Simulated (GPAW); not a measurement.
# NbAs2: band structure with PBEsol

The system is NbAs2.

```xyz
6
Lattice="4.6785 -1.6911 0.0000 4.6785 1.6911 0.0000 -3.8322 0.0000 6.7845" Properties=species:S:1:pos:R:3 pbc="T T T"
Nb   -1.2097    0.0000    4.7193
Nb    6.7345    0.0000    2.0652
As    1.4645   -0.0406    4.1195
As    4.0602   -0.0406    2.6649
As    4.3142    0.2266    6.6101
As    1.2106    0.2266    0.1744
```

| Property | Result |
| --- | --- |
| Program | GPAW 26.7.0 |
| Task | band structure |
| Functional | PBEsol |
| Potentials or basis | PAW data sets generated in the run's folder for this functional |
| Cutoff | 600 eV |
| Basis | pw |
| k mesh | 6 × 6 × 3 |
| Occupations | fermi-dirac, width 0.05 eV |
| Spin | no spin polarisation |
| Maxiter | 150 |
| Band path | XGY,LGZ,NGM,RG |
| Band points | 60 |

```json
{
 "Pressure": "-0.5 GPa",
 "Largest force": "1.013 eV/Å",
 "Band gap along the path": "none (metal or under the smearing width)"
}
```

Forces on the atoms (eV/Å):
```
Nb   0.168  0.674 -0.146
Nb  -0.168  0.674  0.146
As  -0.117  0.338 -0.041
As   0.117  0.338  0.041
As  -0.030 -1.012  0.017
As   0.030 -1.012 -0.017
```

Stress tensor (GPa, compression positive):
```
-0.62  0.00  0.63
 0.00 -1.38  0.00
 0.63  0.00  0.51
```

Levels at the corners of the path, in eV from the Fermi level:
```
point  band 20  band 21  band 22  band 23  band 24  band 25  band 26  band 27
    X    -1.01    -0.76    -0.75     0.16     0.61     1.15     1.32     2.05
    Γ    -1.72    -1.11    -0.75    -0.17     0.79     1.21     1.95     2.65
    Y    -1.71    -1.31    -0.71    -0.13     0.30     2.05     2.15     2.20
    L    -0.99    -0.60    -0.24    -0.10     0.63     0.76     1.81     2.19
    Γ    -1.72    -1.11    -0.75    -0.17     0.79     1.21     1.95     2.65
    Z    -2.16    -1.86    -1.47    -1.00     1.42     1.97     2.29     2.56
    N    -1.85    -1.78    -1.40    -0.62     0.45     1.28     1.95     2.58
    Γ    -1.72    -1.11    -0.75    -0.17     0.79     1.21     1.95     2.65
    M    -1.85    -1.78    -1.40    -0.62     0.45     1.28     1.95     2.58
    R    -2.16    -1.86    -1.47    -1.00     1.42     1.97     2.29     2.56
    Γ    -1.72    -1.11    -0.75    -0.17     0.79     1.21     1.95     2.65
```

Run time: 10 min on 1 thread of Arm Neoverse N1 (shared host), peak memory 0.64 GiB.

Caveat: forces of over 1 eV/Å show positions far from the minimum, so gaps and moduli don't describe the material at rest; the program warned that so skewed a cell can give wrong results.
